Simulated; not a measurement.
HCN on the (001) surface of SnS$_{2}$, space group P-3m1 (No. 164) (top face towards +c; held atoms: 1, 2, 3, 4), one molecule per 46.7 Å². Starting structure (random tilt, lowest atom N over a bridge S-S site; the molecule's atoms stand last):

```
CELL_PARAMETERS angstrom
7.33948 0.00000 0.00000
-3.66974 6.35618 0.00000
0.00000 0.00000 22.24729
ATOMIC_POSITIONS crystal
S 0.16667 0.33333 0.35959
S 0.16667 0.83333 0.35959
S 0.66667 0.33333 0.35959
S 0.66667 0.83333 0.35959
Sn 0.00000 0.00000 0.42620
Sn 0.00000 0.50000 0.42620
Sn 0.50000 0.00000 0.42620
Sn 0.50000 0.50000 0.42620
S 0.33333 0.16667 0.49280
S 0.33333 0.66667 0.49280
S 0.83333 0.16667 0.49280
S 0.83333 0.66667 0.49280
C 0.47761 0.95344 0.60402
N 0.58333 0.91667 0.57371
H 0.38092 0.98709 0.63174
```

These are results of an electronic-structure code, DFT PBE+D3(BJ), scalar-relativistic, plane waves, PAW, not measurements. Settings: cutoff 420 eV, Γ-centred mesh 3×3×1 on the computed 15-atom cell, Gaussian smearing of 0.05 eV; no spin polarisation. The cell repeats along c with a dipole correction in the vacuum.

E_ads is per molecule, from the clean relaxed slab and the free relaxed molecule; negative means bound; no zero-point or thermal terms, forces under 0.04 eV/Å, and the free molecule is spin-polarised where open-shell. Heights count from the highest slab atom.

Q: What does it relax to?

A: E_ads = -0.18 eV; the molecule stays whole. Final structure after 26 steps:

```xyz
15
Lattice="7.3395 0.0000 0.0000 -3.6697 6.3562 0.0000 0.0000 0.0000 22.2473" Properties=species:S:1:pos:R:3 pbc="T T T"
S     0.0000    2.1187    8.0000
S    -1.8349    5.2968    8.0000
S     3.6697    2.1187    8.0000
S     1.8349    5.2968    8.0000
Sn   -0.0029    0.0004    9.4799
Sn   -1.8342    3.1765    9.4834
Sn    3.6723   -0.0008    9.4853
Sn    1.8344    3.1806    9.4781
S     1.8325    1.0602   10.9622
S    -0.0006    4.2338   10.9623
S     5.5068    1.0616   10.9630
S     3.6694    4.2387   10.9648
C    -0.5249    6.2108   14.0801
N     0.6321    6.1983   14.1118
H    -1.6007    6.2221   14.0451
```

Each end is the local minimum that its start leads to.

Wall-clock times, where recorded: PBE+D3(BJ) cell relaxation (3 atoms), 7 s; PBE+D3(BJ) single point (3 runs, 3 to 15 atoms), 4.4 to 26 s each; PBE+D3(BJ) relaxation (4 runs, 12 to 15 atoms), 25 s to 11 min each. They ran on 2 threads of Arm Neoverse V1 or Arm Neoverse V2. Launch command of the longest: `dft run input.yaml --threads 2 --pin off --max-ram 5120MiB --backend cpu --events-out ev --progress --plain --runs-dir out`. Each time covers all that its run computed. The hosts were shared with other jobs. The program was a development build.
